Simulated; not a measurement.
**Co under changes of volume**

One of the cells (10.640 Å³/atom); the others are scaled copies at fixed shape and fractional positions:

```
Co
1.0
     2.47200    0.00000    0.00000
    -1.23600    2.14081    0.00000
     0.00000    0.00000    4.02114
Co
2
Direct
  0.66667 0.33333 0.75000
  0.33333 0.66667 0.25000
```

```yaml
Program: an electronic-structure code
Functional: r2SCAN
Potentials_or_basis: all-electron LAPW, scalar-relativistic
Cutoff: 315 eV (chosen from the basis error)
Basis_error_allowed: 0.001 eV/atom
k_mesh: 12 × 12 × 7
Occupations: fermi-dirac, width 0.05 eV
Spin: collinear spin, ferromagnetic start
Starting_moments: "[2.0, 2.0] μB"
```

```tsv
volume (Å³/atom)	energy over the lowest point (meV/atom)	pressure (GPa)	moment (μB per cell)
10.002	?	?	?
10.215	14.04	10.3	3.48
10.427	3.78	5.1	3.53
10.640	0.00	0.3	3.56
10.853	2.51	-4.2	3.58
11.066	10.84	-8.3	3.59
11.279	24.35	-11.9	3.59
```

Q: What does the run at 10.002 Å³/atom give?

A: Energy over the lowest point 31.50 meV/atom; pressure 16.2 GPa; moment 3.43 μB per cell.

Worked out: A Birch-Murnaghan fit of order 3 (a polynomial in V^(-2/3)) to the other rows has its minimum at 10.66 Å³/atom with B0 = V·E''(V) = 232 GPa (rough, since the energies scatter) at fixed shape and positions, which overstates the stiffness. It gives 31.62 meV/atom at 10.002 Å³/atom, against the run's 31.50, and -dE/dV = 16.1 GPa, against 16.2. A parabola through the other rows of the moment, of slope 0.295 μB per Å³/atom there, extrapolates to 3.42 μB, against the run's 3.43.

Energies are extrapolated to zero smearing.

Timing: 7 timed runs behind this (r2SCAN single point; inputs of 2 atoms) took 39 to 96 s of wall time each (median 49 s), on 2 threads of AMD EPYC 7R43 (Zen 3). Launch command: `dft run input.yaml --threads 2 --pin off --max-ram 6144MiB --backend cpu --events-out ev --progress --plain --runs-dir out`. The hosts were shared, so the times are rough. The program was a development build.
